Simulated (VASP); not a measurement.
# SnS2 (P6_3mc) in VASP: further runs

The runs below take SnS2 through band structure, with LDA, PBEsol, rSCAN.

Everything below comes from runs of VASP 6.6.1. Logs are shortened: lines on timing, memory, paths and dates and some standing lists are left out, and cuts for length are marked.

## Step 1: The crystal as given

It takes space group P6_3mc (No. 186, hexagonal). Conventional cell: a = 3.676 Å, b = 3.676 Å, c = 12.339 Å, α = 90.00°, β = 90.00°, γ = 120.00°. Sn (site symmetry 3m) is surrounded by 6 S at 2.58 Å. Around S (site symmetry 3m) lie 3 Sn at 2.58 Å. S (site symmetry 3m) is surrounded by 3 Sn at 2.58 Å.

Measurements of this composition are mostly on another form, of space group No. 164.

## Step 2: Band structure, LDA

Input file INCAR:

```
ALGO = Fast
EDIFF = 1E-7
ENCUT = 520
GGA = CA
ISIF = 2
ISMEAR = 0
KPAR = 2
LASPH = True
LCHARG = False
LREAL = False
LWAVE = False
NELM = 100
PREC = Accurate
SIGMA = 0.02
```

Input file KPOINTS:

```
k-points
0
Gamma
  8 8 4
```

Input file POSCAR:

```
SnS2
1.0
    3.6758468805      0.0000000000      0.0000000000
   -1.8379234402      3.1833767789      0.0000000000
    0.0000000000      0.0000000000     12.3389486200
Sn S
2 4
Direct
    0.6666666667      0.3333333333      0.1250100700
    0.3333333333      0.6666666667      0.6250100700
    0.0000000000      0.0000000000      0.5065878100
    0.0000000000      0.0000000000      0.0065878100
    0.3333333333      0.6666666667      0.2434041200
    0.6666666667      0.3333333333      0.7434041200
```

Input file KPOINTS_OPT:

```
path GMKGALHA,LM,KH
10
line-mode
reciprocal
 0.0000000000  0.0000000000  0.0000000000  G
 0.5000000000  0.0000000000  0.0000000000  M

 0.5000000000  0.0000000000  0.0000000000  M
 0.3333333333  0.3333333333  0.0000000000  K

 0.3333333333  0.3333333333  0.0000000000  K
 0.0000000000  0.0000000000  0.0000000000  G

 0.0000000000  0.0000000000  0.0000000000  G
 0.0000000000  0.0000000000  0.5000000000  A

 0.0000000000  0.0000000000  0.5000000000  A
 0.5000000000  0.0000000000  0.5000000000  L

 0.5000000000  0.0000000000  0.5000000000  L
 0.3333333333  0.3333333333  0.5000000000  H

 0.3333333333  0.3333333333  0.5000000000  H
 0.0000000000  0.0000000000  0.5000000000  A

 0.5000000000  0.0000000000  0.5000000000  L
 0.5000000000  0.0000000000  0.0000000000  M

 0.3333333333  0.3333333333  0.0000000000  K
 0.3333333333  0.3333333333  0.5000000000  H
```

Potentials or basis: VASP PAW LDA potentials, release 64 (Sn_d, S).

On the command line:

```bash
> cat potpaw_LDA.64/Sn_d/POTCAR potpaw_LDA.64/S/POTCAR > POTCAR
> mpirun -np 2 vasp_std > vasp.out
```

OUTCAR:

```text
EDIFF = 1E-7
   ENCUT = 520
   GGA = CA
   ISIF = 2
   ISMEAR = 0
   LASPH = True
   LREAL = False
   NELM = 100
   PREC = Accurate

 ion  position               nearest neighbor table
   1  0.667  0.333  0.125-   5 2.58   5 2.58   5 2.58   4 2.58   4 2.58   4 2.58
   2  0.333  0.667  0.625-   6 2.58   6 2.58   6 2.58   3 2.58   3 2.58   3 2.58
   3  0.000  0.000  0.507-   2 2.58   2 2.58   2 2.58
   4  0.000  0.000  0.007-   1 2.58   1 2.58   1 2.58
   5  0.333  0.667  0.243-   1 2.58   1 2.58   1 2.58
   6  0.667  0.333  0.743-   2 2.58   2 2.58   2 2.58

  LATTYP: Found a hexagonal cell.
 ALAT       =     3.6758468805
 C/A-ratio  =     3.3567634945

  Lattice vectors:

 A1 = (   3.6758468805,   0.0000000000,   0.0000000000)
 A2 = (  -1.8379234402,   3.1833767789,   0.0000000000)
 A3 = (   0.0000000000,   0.0000000000,  12.3389486200)

Analysis of symmetry for initial positions (statically):
=====================================================================
 Subroutine PRICEL returns:
 Original cell was already a primitive cell.

 Routine SETGRP: Setting up the symmetry group for a
 hexagonal supercell.

 Subroutine GETGRP returns: Found 12 space group operations
 (whereof  6 operations were pure point group operations)
 out of a pool of 24 trial point group operations.

The static configuration has the point symmetry C_3v.
 The point group associated with its full space group is C_6v.

Analysis of symmetry for dynamics (positions and initial velocities):
=====================================================================
 Subroutine PRICEL returns:
 Original cell was already a primitive cell.

 Routine SETGRP: Setting up the symmetry group for a
 hexagonal supercell.

 Subroutine GETGRP returns: Found 12 space group operations
 (whereof  6 operations were pure point group operations)
 out of a pool of 24 trial point group operations.

The dynamic configuration has the point symmetry C_3v.
 The point group associated with its full space group is C_6v.

 Subroutine INISYM returns: Found 12 space group operations
 (whereof  6 operations are pure point group operations),
 and found     1 'primitive' translations

----------------------------------------------------------------------------------------

                                     Primitive cell

  volume of cell :     144.3855

  direct lattice vectors                    reciprocal lattice vectors
     3.675846880  0.000000000  0.000000000     0.272046152  0.157065919  0.000000000
    -1.837923440  3.183376779  0.000000000     0.000000000  0.314131838  0.000000000
     0.000000000  0.000000000 12.338948620     0.000000000  0.000000000  0.081044182

  length of vectors
     3.675846880  3.675846880 12.338948620     0.314131838  0.314131838  0.081044182

  position of ions in fractional coordinates (direct lattice)
     0.666666667  0.333333333  0.125010070
     0.333333333  0.666666667  0.625010070
     0.000000000  0.000000000  0.506587810
     0.000000000  0.000000000  0.006587810
     0.333333333  0.666666667  0.243404120
     0.666666667  0.333333333  0.743404120

  ion indices of the primitive-cell ions
   primitive index   ion index
                 1           1
                 2           2
                 3           3
                 4           4
                 5           5
                 6           6

----------------------------------------------------------------------------------------

 KPOINTS: k-points

Automatic generation of k-mesh.
 Grid dimensions read from file:
 generate k-points for:    8    8    4

 Generating k-lattice:

  Cartesian coordinates                     Fractional coordinates (reciprocal lattice)
     0.034005769  0.019633240  0.000000000     0.125000000  0.000000000  0.000000000
     0.000000000  0.039266480  0.000000000     0.000000000  0.125000000  0.000000000
     0.000000000  0.000000000  0.020261046     0.000000000  0.000000000  0.250000000

  Length of vectors
     0.039266480  0.039266480  0.020261046

  Shift w.r.t. Gamma in fractional coordinates (k-lattice)
[... 49 lines left out ...]

 E-fermi :   3.8336     XC(G=0):  -9.6387

 val. band max:        3.7225275601   @ k =   0.1250   0.1250   0.0000
 cond. band min:       4.9628564770   @ k =   0.5000   0.0000   0.0000
 fundamental gap:      1.2403289169
 Fermi energy:         3.8336465439

 k-point     1 :       0.0000    0.0000    0.0000
  band No.  band energies     occupation
      1     -17.0237      2.00000
      2     -17.0237      2.00000
      3     -17.0237      2.00000
      4     -17.0237      2.00000
      5     -16.9798      2.00000
      6     -16.9797      2.00000
[... 23 lines left out ...]
     30       7.3163      0.00000
     31       8.9154      0.00000

 k-point     2 :       0.1250    0.0000    0.0000
  band No.  band energies     occupation
      1     -17.0334      2.00000
      2     -17.0334      2.00000
      3     -17.0155      2.00000
      4     -17.0155      2.00000
      5     -16.9731      2.00000
      6     -16.9731      2.00000
[... 23 lines left out ...]
     30       8.0137      0.00000
     31       8.8366      0.00000

 k-point     3 :       0.2500    0.0000    0.0000
  band No.  band energies     occupation
      1     -17.0601      2.00000
      2     -17.0601      2.00000
      3     -17.0006      2.00000
      4     -17.0006      2.00000
      5     -16.9746      2.00000
      6     -16.9745      2.00000
[... 23 lines left out ...]
     30       8.7333      0.00000
     31       9.7824      0.00000

 k-point     4 :       0.3750    0.0000    0.0000
  band No.  band energies     occupation
      1     -17.0887      2.00000
      2     -17.0886      2.00000
      3     -16.9943      2.00000
      4     -16.9943      2.00000
      5     -16.9853      2.00000
      6     -16.9852      2.00000
[... 635 lines left out ...]
     30       7.9952      0.00000
     31       9.0004      0.00000

 k-point    23 :       0.2500    0.0000    0.5000
  band No.  band energies     occupation
      1     -17.0601      2.00000
      2     -17.0601      2.00000
      3     -17.0006      2.00000
      4     -17.0006      2.00000
      5     -16.9746      2.00000
      6     -16.9746      2.00000
[... 23 lines left out ...]
     30       8.4828      0.00000
     31       9.9566      0.00000

 k-point    24 :       0.3750    0.0000    0.5000
  band No.  band energies     occupation
      1     -17.0886      2.00000
      2     -17.0886      2.00000
      3     -16.9943      2.00000
      4     -16.9943      2.00000
      5     -16.9853      2.00000
      6     -16.9853      2.00000
[... 23 lines left out ...]
     30       8.3687      0.00000
     31       9.8620      0.00000

 [... further k-points ...]

------------------------ aborting loop because EDIFF is reached ----------------------------------------

  FORCE on cell =-STRESS in cart. coord.  units (eV):
  Direction    XX          YY          ZZ          XY          YZ          ZX
  --------------------------------------------------------------------------------------
  -------------------------------------------------------------------------------------
  Total       -2.3471997     -2.3471997     -1.5291596     -0.0000000      0.0000000     -0.0000000
  in kB      -26.0457583    -26.0457583    -16.9683566     -0.0000000      0.0000000     -0.0000000
  external PRESSURE =     -23.0199578 kB  Pullay stress =       0.0000000 kB

 VOLUME and BASIS-vectors are now :
 -----------------------------------------------------------------------------
  energy-cutoff  :      520.00
  volume of cell :      144.39
      direct lattice vectors                 reciprocal lattice vectors
     3.675846880  0.000000000  0.000000000     0.272046152  0.157065919  0.000000000
    -1.837923440  3.183376779  0.000000000     0.000000000  0.314131838  0.000000000
     0.000000000  0.000000000 12.338948620     0.000000000  0.000000000  0.081044182

 POSITION                                       TOTAL-FORCE (eV/Angst)
 -----------------------------------------------------------------------------------
      1.83792      1.06113      1.54249        -0.000000      0.000000      0.001263
     -0.00000      2.12225      7.71197         0.000000     -0.000000      0.001263
      0.00000      0.00000      6.25076        -0.000000     -0.000000      0.062278
      0.00000      0.00000      0.08129        -0.000000      0.000000      0.062278
     -0.00000      2.12225      3.00335         0.000000      0.000000     -0.063541
      1.83792      1.06113      9.17283        -0.000000     -0.000000     -0.063541
 -----------------------------------------------------------------------------------
    total drift:                               -0.000000     -0.000000     -0.000288

  FREE ENERGIE OF THE ION-ELECTRON SYSTEM (eV)
  ---------------------------------------------------
  free  energy   TOTEN  =       -30.0570721286 eV

  energy  without entropy=      -30.0570721286  energy(sigma->0) =      -30.05707213
```

It took 2.9 min on 2 MPI ranks of Intel Xeon Platinum 8559C (Emerald Rapids), shared host; peak memory 0.33 GiB.

Results:

| Property | Result |
| --- | --- |
| Free energy | -30.0571 eV |
| Pressure | -2.3 GPa |
| Largest force | 0.064 eV/Å |
| Band gap on the k mesh | 1.24 eV, indirect (least direct gap 1.46 eV) |
| Band gap along the path | 1.24 eV, indirect (least direct gap 1.46 eV) |

Forces on the atoms (eV/Å):
```
Sn   0.000  0.000  0.001
Sn   0.000  0.000  0.001
S    0.000  0.000  0.062
S    0.000  0.000  0.062
S    0.000  0.000 -0.064
S    0.000  0.000 -0.064
```

Levels at the corners of the path, in eV from the valence-band top:
| point | band 23 | band 24 | band 25 | band 26 | band 27 | band 28 | band 29 | band 30 |
| --- | --- | --- | --- | --- | --- | --- | --- | --- |
| Γ | -0.22 | -0.14 | -0.14 | -0.07 | 1.80 | 2.81 | 3.51 | 3.59 |
| M | -0.73 | -0.42 | -0.31 | -0.22 | 1.24 | 1.54 | 4.41 | 4.69 |
| M | -0.73 | -0.42 | -0.31 | -0.22 | 1.24 | 1.54 | 4.41 | 4.69 |
| K | -1.05 | -0.73 | -0.73 | -0.33 | 2.61 | 2.61 | 5.48 | 5.89 |
| K | -1.05 | -0.73 | -0.73 | -0.33 | 2.61 | 2.61 | 5.48 | 5.89 |
| Γ | -0.22 | -0.14 | -0.14 | -0.07 | 1.80 | 2.81 | 3.51 | 3.59 |
| Γ | -0.22 | -0.14 | -0.14 | -0.07 | 1.80 | 2.81 | 3.51 | 3.59 |
| A | -0.18 | -0.18 | -0.18 | -0.18 | 2.40 | 2.40 | 3.55 | 3.55 |
| A | -0.18 | -0.18 | -0.18 | -0.18 | 2.40 | 2.40 | 3.55 | 3.55 |
| L | -0.61 | -0.61 | -0.32 | -0.32 | 1.47 | 1.47 | 4.50 | 4.50 |
| L | -0.61 | -0.61 | -0.32 | -0.32 | 1.47 | 1.47 | 4.50 | 4.50 |
| H | -0.69 | -0.69 | -0.69 | -0.69 | 2.54 | 2.54 | 6.02 | 6.06 |
| H | -0.69 | -0.69 | -0.69 | -0.69 | 2.54 | 2.54 | 6.02 | 6.05 |
| A | -0.18 | -0.18 | -0.18 | -0.18 | 2.40 | 2.40 | 3.55 | 3.55 |
| L | -0.61 | -0.61 | -0.32 | -0.32 | 1.47 | 1.47 | 4.50 | 4.50 |
| M | -0.73 | -0.42 | -0.31 | -0.22 | 1.24 | 1.54 | 4.41 | 4.69 |
| K | -1.05 | -0.73 | -0.73 | -0.33 | 2.61 | 2.61 | 5.48 | 5.89 |
| H | -0.69 | -0.69 | -0.69 | -0.69 | 2.54 | 2.54 | 6.02 | 6.06 |

Caveat: spin-orbit coupling is left out, which moves the levels of the heavy elements.

(Continued in part 2 of 2.)
